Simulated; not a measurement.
# Which element?

Cell vectors (Å):

```
3.0527 0.0000 0.0000
0.0000 3.0527 0.0000
0.0000 0.0000 3.7535
```

```
atom       a       b       c
   X  0.0000  0.0000  0.0000
  Pd  0.5000  0.5000  0.5000
```

Computed with r²SCAN, PAW on the program's default frozen-core files (fitted under PBE), scalar-relativistic. k mesh 14×14×12, strains of ±0.005, Fermi-Dirac smearing of 0.100 eV.

Elastic constants of a crystal by Kohn-Sham DFT: slopes of the stress over finite engineering strains of the given cell, Voigt indices, Cartesian axes as in the cell vectors.

| index | elastic (GPa) |
| --- | --- |
| 11 | 166.6 |
| 12 | 98 |
| 13 | 120.1 |
| 33 | 149.4 |
| 44 | 51.9 |
| 66 | 30 |

Task: All X atoms are one element. Which one was computed?

Result: Hg; the crystal is HgPd (P4/mmm, a database entry that needn't be its stable phase).

Known limits: frozen-core PAW files fitted under PBE, their cores solved anew for the functional of the run; responses of metals move with mesh and smearing; the softest shear constant rests on one k mesh, and a soft shear can herald a distortion on cooling; elastic stability says nothing of phonons or of other phases; no spin-orbit coupling on heavy atoms.

Time and hardware: the r2SCAN elastic-constant run behind this (2 atoms in its input) took 3.4 min of wall time on one thread of AMD EPYC 9R45 (Zen 5), with a peak memory of 0.98 GiB. The host was shared, so the time is rough. The program was a development build.
